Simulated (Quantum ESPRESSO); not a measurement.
# TiFe (Pm-3m) in Quantum ESPRESSO: equation of state, part 2 of 2

Quantum ESPRESSO 7.5.

## (3) Single point, PBEsol, collinear spin, ferromagnetic start, 12.65 Å³/atom

Contents of pw.in:

```
&CONTROL
  calculation = 'scf'
  prefix = 'pwscf'
  outdir = './tmp'
  pseudo_dir = './pseudo'
  tprnfor = .true.
  tstress = .true.
  disk_io = 'nowf'
/
&SYSTEM
  ibrav = 0
  nat = 2
  ntyp = 2
  ecutwfc = 56
  ecutrho = 448
  nbnd = 24
  occupations = 'smearing'
  smearing = 'fd'
  degauss = 0.00367493
  nspin = 2
  starting_magnetization(1) = 0.1875
  starting_magnetization(2) = 0.0833
/
&ELECTRONS
  conv_thr = 4d-10
  electron_maxstep = 120
  mixing_beta = 0.3
/
ATOMIC_SPECIES
Fe    55.8450 fe_pbesol_v1.5.uspp.F.UPF
Ti    47.8670 ti_pbesol_v1.4.uspp.F.UPF
CELL_PARAMETERS angstrom
   2.9357788533    0.0000000000    0.0000000000
   0.0000000000    2.9357788533    0.0000000000
   0.0000000000    0.0000000000    2.9357788533
ATOMIC_POSITIONS crystal
Fe     0.0000000000    0.0000000000    0.0000000000
Ti     0.5000000000    0.5000000000    0.5000000000
K_POINTS automatic
9 9 9 0 0 0
```

Potentials or basis: GBRV 1.5 PBEsol.

Command:

```
$ OMP_NUM_THREADS=1 mpirun -n 2 pw.x -nk 2 -in pw.in > pw.out
```

pw.out:

```text
This program is part of the open-source Quantum ESPRESSO suite
     for quantum simulation of materials; please cite
         "P. Giannozzi et al., J. Phys.:Condens. Matter 21 395502 (2009);
         "P. Giannozzi et al., J. Phys.:Condens. Matter 29 465901 (2017);
         "P. Giannozzi et al., J. Chem. Phys. 152 154105 (2020);
     in publications or presentations arising from this work. More details at

     Message from routine setup:
     using ibrav=0 with symmetry is DISCOURAGED, use correct ibrav instead

     K-points division:     npool     =       2
     Subspace diagonalization in iterative solution of the eigenvalue problem:
     a serial algorithm will be used

     G-vector sticks info
     --------------------
     sticks:   dense  smooth     PW     G-vecs:    dense   smooth      PW
     Sum        1101     553    177                27369     9771    1743

     Using Slab Decomposition

     bravais-lattice index     =            0
     lattice parameter (alat)  =       5.5478  a.u.
     unit-cell volume          =     170.7523 (a.u.)^3
     number of atoms/cell      =            2
     number of atomic types    =            2
     number of electrons       =        28.00
     number of Kohn-Sham states=           24
     kinetic-energy cutoff     =      56.0000  Ry
     charge density cutoff     =     448.0000  Ry
     scf convergence threshold =      4.0E-10
     mixing beta               =       0.3000
     number of iterations used =            8  plain     mixing
     Exchange-correlation= SLA  PW   PSX  PSC
                           (   1   4  10   8   0   0   0)

     celldm(1)=   5.547818  celldm(2)=   0.000000  celldm(3)=   0.000000
     celldm(4)=   0.000000  celldm(5)=   0.000000  celldm(6)=   0.000000

     crystal axes: (cart. coord. in units of alat)
               a(1) = (   1.000000   0.000000   0.000000 )
               a(2) = (   0.000000   1.000000   0.000000 )
               a(3) = (   0.000000   0.000000   1.000000 )

     reciprocal axes: (cart. coord. in units 2 pi/alat)
               b(1) = (  1.000000  0.000000  0.000000 )
               b(2) = (  0.000000  1.000000  0.000000 )
               b(3) = (  0.000000  0.000000  1.000000 )

     PseudoPot. # 1 for Fe read from file:
     fe_pbesol_v1.5.uspp.F.UPF
     Pseudo is Ultrasoft + core correction, Zval = 16.0
     Generated by new atomic code, or converted to UPF format
     Using radial grid of  861 points,  6 beta functions with:
[... 75 lines left out ...]
        k(   34) = (   0.3333333   0.4444444   0.4444444), wk =   0.0329218
        k(   35) = (   0.4444444   0.4444444   0.4444444), wk =   0.0109739

     Dense  grid:    27369 G-vectors     FFT dimensions: (  40,  40,  40)

     Smooth grid:     9771 G-vectors     FFT dimensions: (  27,  27,  27)

     Check: negative core charge=   -0.000027
     Generating pointlists ...
     new r_m :   0.3572 (alat units)  1.9819 (a.u.) for type    1
     new r_m :   0.3572 (alat units)  1.9819 (a.u.) for type    2

     Initial potential from superposition of free atoms

     starting charge      26.0000, renormalised to      28.0000

     negative rho (up, down):  5.679E-04 4.844E-04
     Starting wfcs are   23 randomized atomic wfcs +    1 random wfcs

     Self-consistent Calculation

     iteration #  1     ecut=    56.00 Ry     beta= 0.30
     Davidson diagonalization with overlap
     ethr =  1.00E-02,  avg # of iterations =  4.3

     negative rho (up, down):  2.391E-04 2.040E-04
[... 331 lines left out ...]
     iteration # 29     ecut=    56.00 Ry     beta= 0.30
     Davidson diagonalization with overlap
     ethr =  2.79E-12,  avg # of iterations =  2.0

     negative rho (up, down):  2.298E-04 2.298E-04

     Magnetic moment per site  (integrated on atomic sphere of radius R)
     atom   1 (R=0.357)  charge= 14.7083  magn=  0.0000
     atom   2 (R=0.357)  charge=  9.9973  magn= -0.0000

     End of self-consistent calculation

 ------ SPIN UP ------------

          k = 0.0000 0.0000 0.0000 (  1213 PWs)   bands (ev):

   -69.0147 -39.0064 -35.2109 -35.2109 -35.2109 -15.2007 -15.2007 -15.2007
    10.0094  13.7088  13.7088  16.5573  16.5573  16.5573  18.8826  18.8826
    20.8729  20.8729  20.8729  27.2883  27.2883  27.2883  34.0810  34.0810
[... 201 lines left out ...]
   -69.0044 -38.8949 -35.2479 -35.2477 -35.2477 -15.4722 -15.4722 -15.4716
    15.1589  15.3513  15.3513  15.6732  15.6732  15.6859  17.7423  17.7423
    21.0351  21.0351  25.3984  26.3932  26.6244  26.6244  28.7788  28.7788

 ------ SPIN DOWN ----------

          k = 0.0000 0.0000 0.0000 (  1213 PWs)   bands (ev):

   -69.0147 -39.0064 -35.2109 -35.2109 -35.2109 -15.2007 -15.2007 -15.2007
    10.0094  13.7089  13.7089  16.5573  16.5573  16.5573  18.8826  18.8826
    20.8729  20.8729  20.8729  27.2883  27.2883  27.2883  34.0810  34.0810
[... 201 lines left out ...]
   -69.0044 -38.8949 -35.2479 -35.2477 -35.2477 -15.4723 -15.4723 -15.4717
    15.1589  15.3513  15.3513  15.6732  15.6732  15.6859  17.7423  17.7423
    21.0350  21.0350  25.3984  26.3932  26.6244  26.6244  28.7788  28.7788

     the Fermi energy is    17.5264 ev

!    total energy              =    -369.41044114 Ry
     estimated scf accuracy    <          1.2E-10 Ry
     smearing contrib. (-TS)   =      -0.00039045 Ry
     internal energy E=F+TS    =    -369.41005069 Ry

     The total energy is F=E-TS. E is the sum of the following terms:
     one-electron contribution =    -154.75057763 Ry
     hartree contribution      =      92.22947954 Ry
     xc contribution           =     -46.81149413 Ry
     ewald contribution        =    -260.07745848 Ry

     total magnetization       =    -0.00 Bohr mag/cell
     absolute magnetization    =     0.00 Bohr mag/cell

     convergence has been achieved in  29 iterations

     negative rho (up, down):  2.298E-04 2.298E-04

     Forces acting on atoms (cartesian axes, Ry/au):

     atom    1 type  1   force =     0.00000000    0.00000000    0.00000000
     atom    2 type  2   force =     0.00000000    0.00000000    0.00000000

     Total force =     0.000000     Total SCF correction =     0.000000

     Computing stress (Cartesian axis) and pressure

     negative rho (up, down):  2.298E-04 2.298E-04
          total   stress  (Ry/bohr**3)                   (kbar)     P=      -40.79
  -0.00027725   0.00000000   0.00000000          -40.79        0.00        0.00
   0.00000000  -0.00027725   0.00000000            0.00      -40.79        0.00
   0.00000000   0.00000000  -0.00027725            0.00        0.00      -40.79

=------------------------------------------------------------------------------=
   JOB DONE.
=------------------------------------------------------------------------------=
```

Wall time 41 s (2 MPI ranks of Arm Neoverse V2, shared host); peak memory 0.24 GiB.

Results:

* Free energy: -5026.0851 eV
* Pressure: -4.1 GPa
* Band gap on the k mesh: none (metal or under the smearing width)
* Net moment: 0.00 μB per cell
* Absolute moment: 0.00 μB per cell
* Valence electrons inside the program's atomic spheres: Fe 14.71; Ti 10.00

Caveat: the starting moments collapsed, and a magnetic state may lie lower.

## (4) Single point, PBEsol, collinear spin, ferromagnetic start, 12.92 Å³/atom

Changes to pw.in since step 3:

```diff
@@ -32,5 +32,5 @@
 CELL_PARAMETERS angstrom
-   2.9357788533    0.0000000000    0.0000000000
-   0.0000000000    2.9357788533    0.0000000000
-   0.0000000000    0.0000000000    2.9357788533
+   2.9560262438    0.0000000000    0.0000000000
+   0.0000000000    2.9560262438    0.0000000000
+   0.0000000000    0.0000000000    2.9560262438
 ATOMIC_POSITIONS crystal
```

Command:

```
$ OMP_NUM_THREADS=1 mpirun -n 2 pw.x -nk 2 -in pw.in > pw.out
```

It took 43 s on 2 MPI ranks of Arm Neoverse V2, shared host; peak memory 0.24 GiB.

Results (log left out):

```yaml
Free_energy: -5026.0653 eV
Pressure: -7.9 GPa
Band_gap_on_the_k_mesh: none (metal or under the smearing width)
Net_moment: 0.00 μB per cell
Absolute_moment: 0.00 μB per cell
Valence_electrons_inside_the_program's_atomic_spheres: Fe 14.72; Ti 10.01
```

Caveat: the starting moments collapsed, and a magnetic state may lie lower.

## (5) Single point, PBEsol, collinear spin, ferromagnetic start, 13.18 Å³/atom

Changes to pw.in since step 4:

```diff
@@ -32,5 +32,5 @@
 CELL_PARAMETERS angstrom
-   2.9560262438    0.0000000000    0.0000000000
-   0.0000000000    2.9560262438    0.0000000000
-   0.0000000000    0.0000000000    2.9560262438
+   2.9760000000    0.0000000000    0.0000000000
+   0.0000000000    2.9760000000    0.0000000000
+   0.0000000000    0.0000000000    2.9760000000
 ATOMIC_POSITIONS crystal
```

Command:

```
$ OMP_NUM_THREADS=1 mpirun -n 2 pw.x -nk 2 -in pw.in > pw.out
```

Wall time 50 s (2 MPI ranks of Arm Neoverse V2, shared host); peak memory 0.24 GiB.

Results (log left out):

| Quantity | Value |
| --- | --- |
| Free energy | -5026.0337 eV |
| Pressure | -11.3 GPa |
| Band gap on the k mesh | none (metal or under the smearing width) |
| Net moment | 0.00 μB per cell |
| Absolute moment | 0.00 μB per cell |
| Valence electrons inside the program's atomic spheres | Fe 14.74; Ti 10.02 |

Caveat: the starting moments collapsed, and a magnetic state may lie lower.

## (6) Single point, PBEsol, collinear spin, ferromagnetic start, 13.44 Å³/atom

Changes to pw.in since step 5:

```diff
@@ -32,5 +32,5 @@
 CELL_PARAMETERS angstrom
-   2.9760000000    0.0000000000    0.0000000000
-   0.0000000000    2.9760000000    0.0000000000
-   0.0000000000    0.0000000000    2.9760000000
+   2.9957091837    0.0000000000    0.0000000000
+   0.0000000000    2.9957091837    0.0000000000
+   0.0000000000    0.0000000000    2.9957091837
 ATOMIC_POSITIONS crystal
```

Potentials or basis: GBRV 1.5 PBEsol.

Command:

```
$ OMP_NUM_THREADS=1 mpirun -n 2 pw.x -nk 2 -in pw.in > pw.out
```

Run time: 50 s. Hardware: 2 MPI ranks of Arm Neoverse V2, shared host; peak memory 0.24 GiB.

It converged, with:

```yaml
Free_energy: -5025.9914 eV
Pressure: -14.4 GPa
Band_gap_on_the_k_mesh: none (metal or under the smearing width)
Net_moment: 0.00 μB per cell
Absolute_moment: 0.00 μB per cell
Valence_electrons_inside_the_program's_atomic_spheres: Fe 14.76; Ti 10.03
```

Caveat: the starting moments collapsed, and a magnetic state may lie lower.

## (7) Single point, PBEsol, collinear spin, ferromagnetic start, 13.71 Å³/atom

Changes to pw.in since step 6:

```diff
@@ -32,5 +32,5 @@
 CELL_PARAMETERS angstrom
-   2.9957091837    0.0000000000    0.0000000000
-   0.0000000000    2.9957091837    0.0000000000
-   0.0000000000    0.0000000000    2.9957091837
+   3.0151623858    0.0000000000    0.0000000000
+   0.0000000000    3.0151623858    0.0000000000
+   0.0000000000    0.0000000000    3.0151623858
 ATOMIC_POSITIONS crystal
```

Command:

```
$ OMP_NUM_THREADS=1 mpirun -n 2 pw.x -nk 2 -in pw.in > pw.out
```

Run time: 51 s. Hardware: 2 MPI ranks of Arm Neoverse V2, shared host; peak memory 0.24 GiB.

It converged, with:

```
Free energy                                           : -5025.9396 eV
Pressure                                              : -17.1 GPa
Band gap on the k mesh                                : none (metal or under the smearing width)
Net moment                                            : 0.00 μB per cell
Absolute moment                                       : 0.00 μB per cell
Valence electrons inside the program's atomic spheres : Fe 14.77; Ti 10.04
```

Caveat: the starting moments collapsed, and a magnetic state may lie lower.

## (8) Single point, PBEsol, collinear spin, ferromagnetic start, 13.97 Å³/atom

Changes to pw.in since step 7:

```diff
@@ -32,5 +32,5 @@
 CELL_PARAMETERS angstrom
-   3.0151623858    0.0000000000    0.0000000000
-   0.0000000000    3.0151623858    0.0000000000
-   0.0000000000    0.0000000000    3.0151623858
+   3.0343677595    0.0000000000    0.0000000000
+   0.0000000000    3.0343677595    0.0000000000
+   0.0000000000    0.0000000000    3.0343677595
 ATOMIC_POSITIONS crystal
```

Command:

```
$ OMP_NUM_THREADS=1 mpirun -n 2 pw.x -nk 2 -in pw.in > pw.out
```

Wall time 46 s (2 MPI ranks of Arm Neoverse V2, shared host); peak memory 0.24 GiB.

Results (log left out):

```yaml
Free_energy: -5025.8792 eV
Pressure: -19.6 GPa
Band_gap_on_the_k_mesh: none (metal or under the smearing width)
Net_moment: 0.00 μB per cell
Absolute_moment: 0.00 μB per cell
Valence_electrons_inside_the_program's_atomic_spheres: Fe 14.78; Ti 10.05
```

Caveat: the starting moments collapsed, and a magnetic state may lie lower.

## (9) Equation of state, PBEsol, collinear spin, ferromagnetic start

Potentials or basis: GBRV 1.5 PBEsol.

No new run: the results of the series are fitted here.

Results:

```yaml
Equilibrium_volume: "12.40 Å³/atom (rough: see the caveat)"
Bulk_modulus: 209 GPa (rough)
```

Energy against volume, from the lowest point:
| volume (Å³/atom) | energy (meV/atom) |
| --- | --- |
| 12.388 | 0.00 |
| 12.651 | 3.30 |
| 12.915 | 13.20 |
| 13.179 | 29.01 |
| 13.442 | 50.15 |
| 13.706 | 76.05 |
| 13.969 | 106.24 |

Caveat: the minimum lies near or beyond the end of the volumes run.
